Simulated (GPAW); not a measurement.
# InGaAs2 (R3m) in GPAW: a series of runs

One crystal, InGaAs2, is run at these levels: PBEsol, LDA; tasks: band structure, equation of state.

Everything below comes from runs of GPAW 26.7.0. Logs are shortened: lines on timing, memory, paths and dates and some standing lists are left out, and cuts for length are marked. The log counts tension as positive stress, the text compression.

### 1 The crystal as given

The structure is trigonal, space group R3m (No. 160). The conventional cell has a = 4.229 Å, b = 4.229 Å, c = 20.702 Å, α = 90.00°, β = 90.00°, γ = 120.00°. Around In (site symmetry 3m) lie 4 As at 2.62 to 2.68 Å. As (site symmetry 3m) is surrounded by 3 Ga at 2.56 Å and 1 In at 2.68 Å. Around As (site symmetry 3m) lie 1 Ga at 2.48 Å and 3 In at 2.62 Å. Ga (site symmetry 3m) has 4 As at 2.48 to 2.56 Å as nearest neighbours.

The cell comes from a database or a generator and needn't be the stable form of this composition.

### 2 Band structure, PBEsol

Contents of run.py:

```python
from ase import Atoms
from ase.dft.bandgap import bandgap
from ase.io import write
from ase.units import GPa
from gpaw import GPAW, PW, setup_paths

setup_paths.insert(0, '.')

atoms = Atoms(['In', 'As', 'As', 'Ga'],
              cell=[[2.1144150349, 1.2207580896, 6.9005105933],
                    [-2.1144150349, 1.2207580896, 6.9005105933],
                    [0.0, -2.4415161791, 6.9005105933]],
              scaled_positions=[[0.624858, 0.624858, 0.624858],
                                [0.495604, 0.495604, 0.495604],
                                [0.00475, 0.00475, 0.00475],
                                [0.124789, 0.124789, 0.124789]],
              pbc=True)

calc = GPAW(mode=PW(600),
            xc='PBEsol',
            kpts={'size': (5, 5, 5), 'gamma': True},
            occupations={'name': 'fermi-dirac', 'width': 0.05},
            nbands=25,
            convergence={'density': 1e-05, 'energy': 1e-05},
            maxiter=150,
            txt='gpaw.txt')
atoms.calc = calc
energy = atoms.get_potential_energy()
forces = atoms.get_forces()
stress = atoms.get_stress()
calc.write('gs.gpw')
write('result.traj', atoms)
print(f'Energy: {energy:.6f} eV')
print('Forces (eV/A):')
print(forces.round(4))
print('Stress (GPa):', (stress / GPa).round(3))
print('Fermi level:', round(calc.get_fermi_level(), 4), 'eV')
print(f'Gap: {bandgap(calc)[0]:.4f} eV, direct: {bandgap(calc, direct=True)[0]:.4f} eV')

path = atoms.cell.bandpath('GLB1,BZGX,QFP1Z,LP', npoints=100, eps=1e-4)
bs_calc = calc.fixed_density(kpts=path, symmetry='off', nbands=44,
                             convergence={'bands': 'CBM+6.0', 'eigenstates': 1e-6}, txt='bands.txt')
bs = bs_calc.band_structure()
bs.write('bs.json')
print(f'Gap on the path: {bandgap(bs_calc)[0]:.4f} eV')
```

Potentials or basis: PAW data sets generated in the run's folder for this functional, pw.

Run with:

```bash
gpaw-setup -f PBEsol As Ga In
OMP_NUM_THREADS=1 python run.py
```

gpaw.txt:

```text
__  _  _
 | _ |_)|_||  |
 |__||  | ||/\| - 26.7.0

Input parameters:
  mode=PW(ecut=600.0),
  convergence={'density': 1e-05, 'energy': 1e-05},
  kpts=MonkhorstPack(size=(5, 5, 5), gamma=True),
  maxiter=150,
  nbands=25,
  occupations=Occupations(name='fermi-dirac', width=0.05),
  xc=XC(name='PBEsol')

Diagonalizing LCAO Hamiltonian
Converting LCAO to pw mode

       In

       As

       Ga

       As

Atoms  # Å, Bohr magnetons
|   | symbol |         x |        y |         z |    initial magnetic moments |
|---|--------|-----------|----------|-----------|-----------------------------|
| 0 |     In |  0.000000 | 0.000000 | 12.935518 | ( 0.0000,  0.0000,  0.0000) |
| 1 |     As | -0.000000 | 0.000000 | 10.259762 | ( 0.0000,  0.0000,  0.0000) |
| 2 |     As |  0.000000 | 0.000000 |  0.098332 | ( 0.0000,  0.0000,  0.0000) |
| 3 |     Ga |  0.000000 | 0.000000 |  2.583323 | ( 0.0000,  0.0000,  0.0000) |

Unit cell  # Å
| periodic |         x |         y |        z |  lengths |    angles |
|----------|-----------|-----------|----------|----------|-----------|
|      yes |  2.114415 |  1.220758 | 6.900511 | 7.319703 | 33.580184 |
|      yes | -2.114415 |  1.220758 | 6.900511 | 7.319703 | 33.580184 |
|      yes |  0.000000 | -2.441516 | 6.900511 | 7.319703 | 33.580184 |

Number of symmetries: 6
Symmetry operations  # r_c * U_cc + t_c -> r_c
|   | kind |            matrix            |
|---|------|------------------------------|
| 0 |  E   |  1, 0, 0,  0, 1, 0,  0, 0, 1 |
| 1 |  σ   |  1, 0, 0,  0, 0, 1,  0, 1, 0 |
| 2 |  σ   |  0, 1, 0,  1, 0, 0,  0, 0, 1 |
| 3 |  C3  |  0, 1, 0,  0, 0, 1,  1, 0, 0 |
| 4 |  C3  |  0, 0, 1,  1, 0, 0,  0, 1, 0 |
| 5 |  σ   |  0, 0, 1,  0, 1, 0,  1, 0, 0 |

BZ-sampling:
  Number of BZ points: 125
  Number of IBZ points: 19

  Monkhorst-Pack size: [5, 5, 5]
  Monkhorst-Pack shift: [0, 0, 0]

K-points  # in reciprocal-cell coordinates
|     |                                coordinates |     weight |
|-----|--------------------------------------------|------------|
|   0 | (  0.00000000,   0.00000000,   0.00000000) | 0.00800000 |
|   1 | (  0.20000000,   0.00000000,  -0.20000000) | 0.04800000 |
|   2 | (  0.20000000,   0.00000000,   0.00000000) | 0.04800000 |
|   3 | (  0.20000000,   0.20000000,  -0.20000000) | 0.04800000 |
|   4 | (  0.20000000,   0.20000000,   0.00000000) | 0.04800000 |
|   5 | (  0.20000000,   0.20000000,   0.20000000) | 0.01600000 |
|   6 | (  0.40000000,  -0.20000000,  -0.20000000) | 0.04800000 |
|   7 | (  0.40000000,   0.00000000,  -0.40000000) | 0.04800000 |
|   8 | (  0.40000000,   0.00000000,  -0.20000000) | 0.09600000 |
|   9 | (  0.40000000,   0.00000000,   0.00000000) | 0.04800000 |
| ... |                                            |            |
|  18 | (  0.40000000,   0.40000000,   0.40000000) | 0.01600000 |

Plane wave coefficients: 3601
Cutoff: 600.0 eV

Spin-components: 1 (collinear spins)
Bands:           25
Projectors:      21
Spin-degeneracy: 2
Datatype:        complex128

Parallelization:
  kpt:    1
  domain: 1
  band:   1

Density:
  Valence electrons: 26.0
  Components: 1
  Grid points: [42 42 42]
  Charge: 0.0  # |e|

Potential:
  Grid points: [42 42 42]

species:
  In:
    name:    Indium
    Z:       49.0
    valence: 13
    core:    36
    charge:  0.0  # [|e|]
    compensation charges:
      type: gauss
      rc: 0.36  # [Å]
      lmax: 2
    cutoffs:
      filter: 2.09  # [Å]
      core: 2.48  # [Å]
    projectors
    | kind |    occ | energy [eV] | rcut [Å] |
    |------|--------|-------------|----------|
    |   5s |  2.000 |      -8.248 |    1.185 |
    |   5p |  1.000 |      -2.521 |    1.244 |
    |   4d | 10.000 |     -18.596 |    1.148 |
    |    s |        |      18.964 |    1.185 |
    |    p |        |      24.691 |    1.244 |
    |    d |        |       8.615 |    1.148 |

    Using partial waves for In as LCAO basis

  As:
    name:    Arsenic
    Z:       33.0
    valence: 5
    core:    28
    charge:  0.0  # [|e|]
    compensation charges:
      type: gauss
      rc: 0.33  # [Å]
      lmax: 2
    cutoffs:
      filter: 1.87  # [Å]
      core: 2.96  # [Å]
    projectors
    | kind |    occ | energy [eV] | rcut [Å] |
    |------|--------|-------------|----------|
    |   4s |  2.000 |     -14.495 |    1.058 |
    |   4p |  3.000 |      -5.197 |    1.058 |
    |    s |        |      12.716 |    1.058 |
    |    p |        |      22.014 |    1.058 |
    |    d |        |       0.000 |    1.058 |

    Using partial waves for As as LCAO basis

  Ga:
    name:    Gallium
    Z:       31.0
    valence: 3
    core:    28
    charge:  0.0  # [|e|]
    compensation charges:
      type: gauss
      rc: 0.37  # [Å]
      lmax: 2
    cutoffs:
      filter: 2.06  # [Å]
      core: 4.17  # [Å]
    projectors
    | kind |    occ | energy [eV] | rcut [Å] |
    |------|--------|-------------|----------|
    |   4s |  2.000 |      -8.959 |    1.164 |
    |   4p |  1.000 |      -2.572 |    1.164 |
    |    s |        |      18.252 |    1.164 |
    |    p |        |      24.640 |    1.164 |
    |    d |        |       0.000 |    1.164 |

    Using partial waves for Ga as LCAO basis

Reference energy: -335665.930775  # eV

eigensolver:
  PPCG
  Converge bands: occupied
  niter=2

density mixing:
  MSR1-Mixer
  Pratt-step length: 0.05
  Maximum mixing coefficient: 0.75
  Old densities: 10
  SVD Regularization: 0.005
  Good broyden scale: 1.0
  Trust region scale: 1.0
  Backstep threshold: 4.0
  History deletion threshold: 6.0
  Fourier metric: weight=20.0, sigma=0.015

occupation numbers:
  Fermi-Dirac:
    width: 0.0500  # eV

poisson solver:
  ecut: 4800.0  # eV

xc functional:
  name: PBEsol with 2 nearest neighbor stencil

convergence criteria:
[... 6 lines left out ...]
|iter     | |      energy | eigst |  dens |
|---------|-|-------------|-------|-------|
|iter:   1| |  -17.917119 | -0.42 |       |
|iter:   2| |  -17.853276 | -2.42 | -1.09 |
|iter:   3| |  -17.600051 | -2.03 | -1.12 |
|iter:   4| |  -17.597120 | -3.08 | -1.70 |
|iter:   5| |  -17.592036 | -3.59 | -2.13 |
|iter:   6| |  -17.591711 | -4.67 | -2.50 |
|iter:   7| |  -17.591730 | -5.99 | -3.17 |
|iter:   8| |  -17.591731c| -7.10 | -3.77 |
|iter:   9| |  -17.591731c| -8.03c| -4.28 |
|iter:  10| |  -17.591731c| -8.36c| -4.94 |
|iter:  11| |  -17.591731c| -8.93c| -5.56c|

Converged in 11 steps
Energy contributions relative to reference atoms: (reference = -335665.930775)

Energy contributions:
  Kinetic:          34.440744
  Coulomb:         -32.202547
  Zero:              0.143475
  External:          0.000000
  Xc:              -19.972445
  Entropy:          -0.001915
  Spinorbit:         0.000000
  ----------------------------
  Free energy:     -17.592689
  Extrapolated:    -17.591731

dipole moment: (-0.000000, -0.000000, -89.373794)  # |e|*Ang

Fermi level: 4.225
Eigenvalues  # (at kpt = [0.000, 0.000, 0.000])
| band index |      eig [eV] | occ [0-2] |
|------------|---------------|-----------|
|          0 |       -10.039 |     2.000 |
|        ... |               |           |
|          6 |        -6.321 |     2.000 |
|          7 |        -1.801 |     2.000 |
|          8 |         3.092 |     2.000 |
|          9 |         3.092 |     2.000 |
|         10 |         3.602 |     2.000 |
|         11 |         4.087 |     1.881 |
[... 8 lines left out ...]
|         20 |        11.119 |     0.000 |
|         21 |        11.331 |     0.000 |
|        ... |               |           |
|         24 |        13.854 |     0.000 |

No gap
No difference between direct/indirect transitions

Forces  # eV/Ang
|       x |        y |        z |
|---------|----------|----------|
| 0.00000 | -0.00000 | -0.03375 |  # In   0
| 0.00000 |  0.00000 |  0.03324 |  # As   1
| 0.00000 | -0.00000 | -0.04844 |  # As   2
| 0.00000 |  0.00000 |  0.04896 |  # Ga   3

Stress tensor  # eV/Ang^3
|         x |         y |         z |
|-----------|-----------|-----------|
|  0.015212 | -0.000000 | -0.000000 |
|  0.000000 |  0.015212 | -0.000000 |
| -0.000000 | -0.000000 |  0.015632 |

# Writing to gs.gpw (mode='')
```

Wall time 5.6 min (1 thread of Arm Neoverse V2, shared host); peak memory 0.67 GiB.

Results:

```
Free energy             : -17.5927 eV
Pressure                : -2.5 GPa
Largest force           : 0.049 eV/Å
Band gap along the path : none (metal or under the smearing width)
```

Forces on the atoms (eV/Å):
```
In   0.000  0.000 -0.034
As   0.000  0.000  0.033
As   0.000  0.000 -0.048
Ga   0.000  0.000  0.049
```

Levels at the corners of the path, in eV from the Fermi level:
```csv
point,band 10,band 11,band 12,band 13,band 14,band 15,band 16,band 17
Γ,-1.13,-0.62,-0.14,-0.03,-0.03,0.82,3.60,3.60
L,-2.93,-2.83,-2.02,-1.62,1.70,2.42,4.05,4.24
B1,-3.37,-3.19,-2.02,-1.80,2.24,2.35,4.47,4.82
B,-3.37,-3.19,-2.02,-1.80,2.24,2.35,4.47,4.82
Z,-0.90,-0.90,-0.43,-0.43,0.47,1.53,4.12,4.12
Γ,-1.13,-0.62,-0.14,-0.03,-0.03,0.82,3.60,3.60
X,-3.49,-3.12,-2.11,-1.79,2.04,3.03,3.97,4.82
Q,-3.49,-3.12,-2.11,-1.79,2.04,3.03,3.97,4.82
F,-2.42,-2.40,-1.07,-1.01,0.61,1.42,1.72,4.46
P1,-2.47,-2.34,-1.74,-1.13,1.18,1.64,2.01,4.30
Z,-0.90,-0.90,-0.43,-0.43,0.47,1.53,4.12,4.12
L,-2.93,-2.83,-2.02,-1.62,1.70,2.42,4.05,4.24
P,-2.47,-2.34,-1.74,-1.13,1.18,1.64,2.01,4.30
```

Caveat: spin-orbit coupling is left out, which moves the levels of the heavy elements; the program warned that so skewed a cell can give wrong results.

### 3 Band structure, LDA

Changes to run.py since step 2:

```diff
@@ -4,5 +4,3 @@
 from ase.units import GPa
-from gpaw import GPAW, PW, setup_paths
-
-setup_paths.insert(0, '.')
+from gpaw import GPAW, PW
 
@@ -19,3 +17,3 @@
 calc = GPAW(mode=PW(600),
-            xc='PBEsol',
+            xc='LDA',
             kpts={'size': (5, 5, 5), 'gamma': True},
```

Potentials or basis: the program's PAW data sets (release 1.2.1) made for this functional, pw.

Run with:

```bash
OMP_NUM_THREADS=1 python run.py
```

It took 5.6 min on 1 thread of Arm Neoverse V2, shared host; peak memory 0.67 GiB.

The run converged. Its results:

| Property | Result |
| --- | --- |
| Free energy | -18.6314 eV |
| Pressure | -4.1 GPa |
| Largest force | 0.063 eV/Å |
| Band gap along the path | none (metal or under the smearing width) |

Forces on the atoms (eV/Å):
```
In   0.000  0.000 -0.005
As   0.000  0.000  0.049
As   0.000  0.000 -0.063
Ga   0.000  0.000  0.019
```

Stress tensor (GPa, compression positive):
```
-4.10  0.00  0.00
 0.00 -4.10  0.00
 0.00  0.00 -4.23
```

Levels at the corners of the path, in eV from the Fermi level:
| point | band 11 | band 12 | band 13 | band 14 | band 15 | band 16 |
| --- | --- | --- | --- | --- | --- | --- |
| Γ | -0.76 | -0.15 | -0.02 | -0.02 | 0.74 | 3.58 |
| L | -2.83 | -2.01 | -1.62 | 1.66 | 2.38 | 4.00 |
| B1 | -3.19 | -2.01 | -1.80 | 2.20 | 2.31 | 4.43 |
| B | -3.19 | -2.01 | -1.80 | 2.20 | 2.31 | 4.43 |
| Z | -0.90 | -0.43 | -0.43 | 0.39 | 1.44 | 4.11 |
| Γ | -0.76 | -0.15 | -0.02 | -0.02 | 0.74 | 3.58 |
| X | -3.12 | -2.11 | -1.79 | 2.00 | 2.97 | 3.96 |
| Q | -3.12 | -2.11 | -1.79 | 2.00 | 2.97 | 3.96 |
| F | -2.39 | -1.07 | -1.01 | 0.53 | 1.41 | 1.68 |
| P1 | -2.34 | -1.75 | -1.13 | 1.12 | 1.61 | 1.97 |
| Z | -0.90 | -0.43 | -0.43 | 0.39 | 1.44 | 4.11 |
| L | -2.83 | -2.01 | -1.62 | 1.66 | 2.38 | 4.00 |
| P | -2.34 | -1.75 | -1.13 | 1.12 | 1.61 | 1.97 |

Caveat: spin-orbit coupling is left out, which moves the levels of the heavy elements; the program warned that so skewed a cell can give wrong results.

### 4 Equation of state, LDA

Contents of run.py:

```python
from ase import Atoms
from ase.eos import EquationOfState
from ase.io import Trajectory
from ase.units import GPa
from gpaw import GPAW, PW

atoms = Atoms(['In', 'As', 'As', 'Ga'],
              cell=[[2.1144150349, 1.2207580896, 6.9005105933],
                    [-2.1144150349, 1.2207580896, 6.9005105933],
                    [0.0, -2.4415161791, 6.9005105933]],
              scaled_positions=[[0.624858, 0.624858, 0.624858],
                                [0.495604, 0.495604, 0.495604],
                                [0.00475, 0.00475, 0.00475],
                                [0.124789, 0.124789, 0.124789]],
              pbc=True)

traj = Trajectory('eos.traj', 'w')
volumes, energies = [], []
for x in [0.94, 0.96, 0.98, 1.0, 1.02, 1.04, 1.06]:
    a = atoms.copy()
    a.set_cell(atoms.cell * x**(1 / 3), scale_atoms=True)
    calc = GPAW(mode=PW(600),
                xc='LDA',
                kpts={'size': (5, 5, 5), 'gamma': True},
                occupations={'name': 'fermi-dirac', 'width': 0.05},
                nbands=25,
                convergence={'density': 1e-05, 'energy': 1e-05},
                maxiter=150,
                txt=f'eos-{x:.2f}.txt')
    a.calc = calc
    energies.append(a.get_potential_energy(force_consistent=True))
    volumes.append(a.get_volume())
    p = -a.get_stress()[:3].mean() / GPa
    calc.write(f'eos-{x:.2f}.gpw')
    traj.write(a)
    print(f'{x:.2f} {volumes[-1]:10.4f} A^3 {energies[-1]:14.6f} eV {p:9.3f} GPa', flush=True)

v0, e0, B = EquationOfState(volumes, energies, eos='birchmurnaghan').fit()
print(f'V0 = {v0:.4f} A^3, E0 = {e0:.6f} eV, B0 = {B / GPa:.2f} GPa')
```

Run with:

```bash
OMP_NUM_THREADS=1 python run.py
```

Wall time 7.7 min (1 thread of Arm Neoverse V2, shared host); peak memory 0.49 GiB.

Results (log left out):

| Property | Result |
| --- | --- |
| Equilibrium volume | 24.83 Å³/atom (rough: see the caveat) |
| Bulk modulus at fixed shape and positions | 67 GPa (rough) |

Energy against volume, from the lowest point:
| volume (Å³/atom) | energy (meV/atom) |
| --- | --- |
| 25.114 | 0.00 |
| 25.649 | 4.66 |
| 26.183 | 13.29 |
| 26.717 | 25.43 |
| 27.252 | 40.67 |
| 27.786 | 58.63 |
| 28.320 | 78.98 |

Caveat: the minimum lies near or beyond the end of the volumes run; the cell was scaled at fixed shape and fractional positions, which overstates the stiffness of a crystal with free parameters, most of all of layers and chains; the program warned that so skewed a cell can give wrong results.

### 5 The reference run

An earlier run on the cell as given: functional PBEsol; potentials or basis PAW data sets generated in the run's folder for this functional; cutoff 600 eV; basis pw; k mesh 7 × 7 × 7; occupations fermi-dirac, width 0.05 eV; no spin polarisation.

- Pressure: -2.5 GPa
- Largest force: 0.055 eV/Å
- Band gap on the k mesh: none (metal or under the smearing width)
